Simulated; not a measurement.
NaFeAs:

```
As Fe Na
1.0
     3.87677    0.00000    0.00000
     0.00000    3.87677    0.00000
     0.00000    0.00000    7.32217
As Fe Na
2 2 2
Direct
  0.00000 0.50000 0.78628
  0.50000 0.00000 0.21372
  0.50000 0.50000 0.00000
  0.00000 0.00000 0.00000
  0.50000 0.00000 0.64282
  0.00000 0.50000 0.35718
```

The cell is a database's computed one.

* Program: an electronic-structure code
* Task: relaxation of cell and atoms
* Functional: revPBE
* Potentials or basis: built-in PAW
* Cutoff: 420 eV (not typed: the program's choice for these potentials)
* k mesh: 7 × 7 × 4
* Occupations: fermi-dirac, width 0.05 eV
* Spin: collinear spin, ferromagnetic start
* Starting moments: [0.0, 0.0, 3.0, 3.0, 0.0, 0.0] μB

At the start: volume 18.34 Å³/atom.

Q: Where does the relaxation end?

A: It ends after 8 steps and the volume is 18.51 Å³/atom (+0.9 %); space group P4/nmm (No. 129, to 0.05 Å); moment 3.88 μB per cell.

Step by step:
| step | energy change (eV) | largest force (eV/Å) | volume (Å³) |
| --- | --- | --- | --- |
| 1 | 0.0000 | 0.3051 | 110.05 |
| 2 | -0.0204 | 0.1036 | 111.97 |
| 3 | -0.0244 | 0.0184 | 112.39 |
| 4 | -0.0267 | 0.0647 | 112.08 |
| 5 | -0.0306 | 0.0651 | 111.05 |
| 6 | -0.0312 | 0.0110 | 111.15 |
| 7 | -0.0314 | 0.0009 | 111.04 |
| 8 | -0.0318 | 0.0012 | 111.04 |

Final structure:
```cif
data_structure
_symmetry_space_group_name_H-M 'P 1'
_symmetry_Int_Tables_number 1
_cell_length_a 3.8216
_cell_length_b 3.8216
_cell_length_c 7.6035
_cell_angle_alpha 90.000
_cell_angle_beta 90.000
_cell_angle_gamma 90.000
_cell_volume 111.04
loop_
_atom_site_label
_atom_site_type_symbol
_atom_site_fract_x
_atom_site_fract_y
_atom_site_fract_z
_atom_site_occupancy
As1 As 0.00000 0.50000 0.79796 1
As2 As 0.50000 0.00000 0.20204 1
Fe1 Fe 0.50000 0.50000 0.00000 1
Fe2 Fe 0.00000 0.00000 0.00000 1
Na1 Na 0.50000 0.00000 0.64535 1
Na2 Na 0.00000 0.50000 0.35465 1
```

Caveat: the plane-wave basis is chosen anew once the cell has moved, so the energies of steps on either side of that aren't comparable; only a ferromagnetic start was run, and an antiferromagnetic order may lie lower in energy; the PAW data sets come from PBE, with cores solved anew for the run's functional, which leaves a small shift of forces and pressure.

The revPBE cell relaxation behind this (6 atoms in its input) took 61 s (wall time) on 2 threads of Intel Xeon 6975P-C (Granite Rapids), with a peak memory of 0.63 GiB. Launch command: `dft run input.yaml --threads 2 --pin off --max-ram 5632MiB --backend cpu --events-out ev --progress --plain --runs-dir out`. The host was shared, and the program was a development build.
